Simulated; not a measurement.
# Choice of functional: NbRu

```
CELL_PARAMETERS angstrom
3.18400 0.00000 0.00000
0.00000 3.18400 0.00000
0.00000 0.00000 3.18400
ATOMIC_POSITIONS crystal
Nb 0.00000 0.00000 0.00000
Ru 0.50000 0.50000 0.50000
```

Atoms are numbered in the order listed.

The cell is COD entry 1523398, as deposited and not checked against the literature; nothing was relaxed.

Spin polarisation is left out, and whether a magnetic state lies lower isn't shown here.

One fixed cell is solved with several functionals by PAW with the default files, scalar-relativistically. A positive pressure means that the functional wants a larger cell.

The PAW files were made with PBE; their cores are remade for each functional.

Sampling and basis: a Γ-centred 11×11×11 k mesh, Fermi–Dirac smearing of 0.03 eV, cutoff 420 eV, no spin polarisation.

Cutoffs: PBE 420 eV, LDA 420 eV, PBEsol 420 eV, r²SCAN 500 eV.

Question: One of the runs gave P (GPa) = -9.92, lowest level at Γ above −25 eV, from the valence-band top or, without a gap, the Fermi level (eV) = -7.57. Which setting was it?
A. r²SCAN
B. LDA
C. PBEsol
D. PBE

Answer: C. The full set:
```csv
setting,P (GPa),"lowest level at Γ above −25 eV, from the valence-band top or, without a gap, the Fermi level (eV)"
PBE,-2.36,-7.53
LDA,-14.46,-7.54
PBEsol,-9.92,-7.57
r²SCAN,-5.66,-8.02
```

Cost: 4 timed runs behind this (inputs of 2 atoms) needed 4.5 to 15 s of wall time each, on one thread of Arm Neoverse V2 (where recorded). Some hosts were shared, so the times are rough. The program was a development build.
